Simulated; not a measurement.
CuSe2: computed properties

Level of theory: DFT PBEsol, scalar-relativistic, plane waves, PAW.

Settings: cutoff 420 eV, Γ-centred mesh 8×6×10 on the computed 6-atom cell, Gaussian smearing of 0.10 eV; no spin polarisation.

The structure is relaxed at this level of theory with its symmetry kept.

```cif
data_structure
_symmetry_space_group_name_H-M 'P 1'
_symmetry_Int_Tables_number 1
_cell_length_a 4.9766
_cell_length_b 6.0966
_cell_length_c 3.7188
_cell_angle_alpha 90.000
_cell_angle_beta 90.000
_cell_angle_gamma 90.000
_cell_volume 112.83
loop_
_atom_site_label
_atom_site_type_symbol
_atom_site_fract_x
_atom_site_fract_y
_atom_site_fract_z
_atom_site_occupancy
Cu1 Cu 0.00000 0.00000 0.00000 1
Cu2 Cu 0.50000 0.50000 0.50000 1
Se1 Se 0.81085 0.61707 0.00000 1
Se2 Se 0.18915 0.38293 0.00000 1
Se3 Se 0.31085 0.88293 0.50000 1
Se4 Se 0.68915 0.11707 0.50000 1
```

```
Space group                                                       : Pnnm (No. 58)
Volume per atom                                                   : 18.81 Å³
Formation energy from the elements' standard states (uncorrected) : -0.110 eV/atom
Kohn–Sham band gap                                                : none (metal)
Density of states at the Fermi level                              : 2.98 states/eV per cell
Löwdin character within 0.5 eV of the Fermi level                 : Se 4p 70 %, Cu 3d 25 %
Bulk modulus                                                      : 79 GPa
Its pressure derivative                                           : 5.0
Bader charges (e)                                                 : Cu (2 in the cell) 0.41, Se (4 in the cell) -0.20
```

A ferromagnetic start lost its moments in a first run, so spin was left out; other magnetic orders weren't tried.

Run times: 8 of the runs behind this took 1.9 s to 4.8 min of wall time each (median 3.2 min), on 1 to 4 threads of Arm Neoverse V2 (where recorded). Among them: PBEsol fixed-volume relaxation (4 runs), 2.8 to 3.5 min each on one thread; PBEsol single point, 3.8 min on one thread; PBEsol cell relaxation, 4.8 min on one thread. This isn't a like-for-like benchmark. Some hosts were shared, so the times are rough. The program was a development build.
